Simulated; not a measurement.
## BiTe3 under changes of volume

One of the cells (33.453 Å³/atom); the others are scaled copies at fixed shape and fractional positions:

```
Bi Te
1.0
     2.15840    1.24615    8.29153
    -2.15840    1.24615    8.29153
     0.00000   -2.49230    8.29153
Bi Te
1 3
Direct
  0.60743 0.60743 0.60743
  0.19482 0.19482 0.19482
  0.02272 0.02272 0.02272
  0.77652 0.77652 0.77652
```

The cell comes from a database or a generator and needn't be the stable form of this composition.

```yaml
Program: an electronic-structure code
Functional: LDA
Potentials_or_basis: built-in PAW
Cutoff: "420 eV (not typed: the program's choice for these potentials)"
k_mesh: 7 × 7 × 7
Occupations: fermi-dirac, width 0.05 eV
Spin: no spin polarisation
```

```csv
volume (Å³/atom),energy over the lowest point (meV/atom),pressure (GPa),largest force (eV/Å)
31.445,0.00,-0.6,0.039
32.114,4.92,-1.7,0.060
32.783,14.16,-2.7,0.090
33.453,27.22,-3.5,0.118
34.122,?,?,?
34.791,63.13,-5.0,0.168
35.460,85.22,-5.6,0.191
```

Problem. What does the run at 34.122 Å³/atom give?

Solution. Energy over the lowest point 43.68 meV/atom; pressure -4.3 GPa; largest force 0.144 eV/Å.

Worked out: A Birch-Murnaghan fit of order 3 (a polynomial in V^(-2/3)) to the other rows has its minimum at 31.10 Å³/atom, just outside them, with B0 = V·E''(V) = 58 GPa and B' = 4.6 at fixed shape and positions, which overstates the stiffness. It gives 43.68 meV/atom at 34.122 Å³/atom, against the run's 43.68, and -dE/dV = -4.3 GPa, against -4.3.

Energies are extrapolated to zero smearing.

Caveats: the PAW data sets come from PBE, with cores solved anew for the run's functional, which leaves a small shift of forces and pressure.

Cost: 7 timed runs behind this (LDA single point; inputs of 4 atoms) took 11 to 17 s of wall time each (median 12 s), on 2 threads of Arm Neoverse V2. Launch command: `dft run input.yaml --threads 2 --pin off --max-ram 5632MiB --backend cpu --events-out ev --progress --plain --runs-dir out`. The hosts were shared, so the times are rough. The program was a development build.
